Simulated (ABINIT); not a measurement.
Runs of ABINIT 10.8.3 (patched build) on SbPt. It takes space group P6_3/mmc (No. 194, hexagonal). Conventional cell: a = 4.120 Å, b = 4.120 Å, c = 5.470 Å, α = 90.00°, β = 90.00°, γ = 120.00°. Pt (site symmetry -3m) is surrounded by 2 Pt at 2.73 Å and 6 Sb at 2.74 Å. Around Sb (site symmetry -6m2) lie 6 Pt at 2.74 Å. 

```csv
task,level,potentials or basis,cell,cutoff (eV),fine-grid cutoff,cell freedom (optcell),optimiser (ionmov),cutoff smearing ecutsm (Ha),force stop (Ha/bohr),gap on the mesh (eV),pressure (GPa)
single point,LDA,JTH PAW LDA v2.0 sp,as given,408,816.342 eV,-,-,-,-,none,2.7
relaxation of cell and atoms,LDA,JTH PAW LDA v2.0 sp,relaxed,544,1088.46 eV,2,2,0.5,2e-05,none,0.0
single point,PBEsol,PseudoDojo NC SR PBEsol v0.4.1 standard,as given,1143,-,-,-,-,-,none,(a)
single point,LDA,PseudoDojo NC SR LDA v0.4.1 standard,as given,1088,-,-,-,-,-,none,0.5
positron lifetime,PBEsol,JTH PAW PBE v2.0,as given,354,707.496 eV,-,-,-,-,none,-
```

Alike in all rows: no spin polarisation; k mesh 6 × 6 × 4; smearing fermi-dirac 0.05 eV.

Estimate the missing entries.

(a) 3.7.

Caveats: this set keeps more shells in the core, which shifts pressures and gaps (some runs); the cutoff is short for stress, so the pressure is rough (some runs); the PAW basis is incomplete for the positron (some runs); the PAW data sets were made with another functional, which shifts forces and pressure a little (some runs).

A k mesh can miss the band edges, and the runs leave out spin-orbit coupling on Pt, Sb.

A gap of «none» marks a metal or a gap under the smearing width.

The runs don't all hold the same shells in valence.

Run times: 5 timed runs behind this (inputs of 4 atoms) took 35 s to 5.5 min of wall time each (median 5.2 min), on one thread of various Arm Neoverse and Intel Xeon processors. Of these: LDA single point (2 runs), 35 s to 5.4 min each; PBEsol single point, 5.2 min; LDA cell relaxation, 5.5 min. Launch command: `abinit run.abi > log 2>&1`. The times give a sense of scale, and aren't a controlled comparison. The hosts were shared with other jobs.
